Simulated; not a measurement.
Crystal: LiO.

```
CELL_PARAMETERS angstrom
2.67161 0.00000 0.00000
0.00000 2.67161 0.00000
0.00000 0.00000 2.13188
ATOMIC_POSITIONS crystal
O 0.50000 0.50000 0.50000
Li 0.00000 0.00000 0.00000
```

The cell comes from a database or a generator and needn't be the stable form of this composition.

- Program: an electronic-structure code
- Task: relaxation of cell and atoms
- Functional: HSE03
- Potentials or basis: built-in PAW
- Cutoff: 420 eV (not typed: the program's choice for these potentials)
- k mesh: 5 × 5 × 6
- Occupations: fermi-dirac, width 0.05 eV
- Spin: no spin polarisation

At the start: volume 7.61 Å³/atom.

Task: Where does the relaxation end?

Result: It ends after 9 steps and the volume is 7.05 Å³/atom (-7.4 %); space group P4/mmm (No. 123, to 0.05 Å).

Step by step:
```csv
step,energy change (eV),largest force (eV/Å),volume (Å³)
1,0.0000,0.0000,15.22
2,-0.1182,0.0000,15.03
3,-0.1473,0.0000,14.44
4,-0.1553,0.0000,14.24
5,-0.1564,0.0000,14.11
6,-0.1565,0.0000,14.11
7,-0.1558,0.0000,14.11
8,-0.1559,0.0000,14.10
9,-0.1559,0.0000,14.10
```

Final structure:
```xyz
2
Lattice="2.6962 0.0000 0.0000 0.0000 2.6962 0.0000 0.0000 0.0000 1.9392" Properties=species:S:1:pos:R:3 pbc="T T T"
O     1.3481    1.3481    0.9696
Li    0.0000    0.0000    0.0000
```

Caveat: the k mesh is coarse (spacing up to 0.49 Å⁻¹), so the values aren't converged, least of all with exact exchange; the plane-wave basis is chosen anew once the cell has moved, so the energies of steps on either side of that aren't comparable; the pressure holds a Pulay correction of +0.7 GPa for the finite cutoff; the PAW data sets come from PBE, with cores solved anew for the run's functional, which leaves a small shift of forces and pressure.

Run time: a run of the HSE03 cell relaxation behind this (2 atoms in its input) took 24 s of wall time on 2 threads of Arm Neoverse V2, with a peak memory of 0.5 GiB. Command: `dft run input.yaml --threads 2 --pin off --max-ram 5632MiB --backend cpu --events-out ev --progress --plain --runs-dir out`. The host was shared with other jobs. The program was a development build.
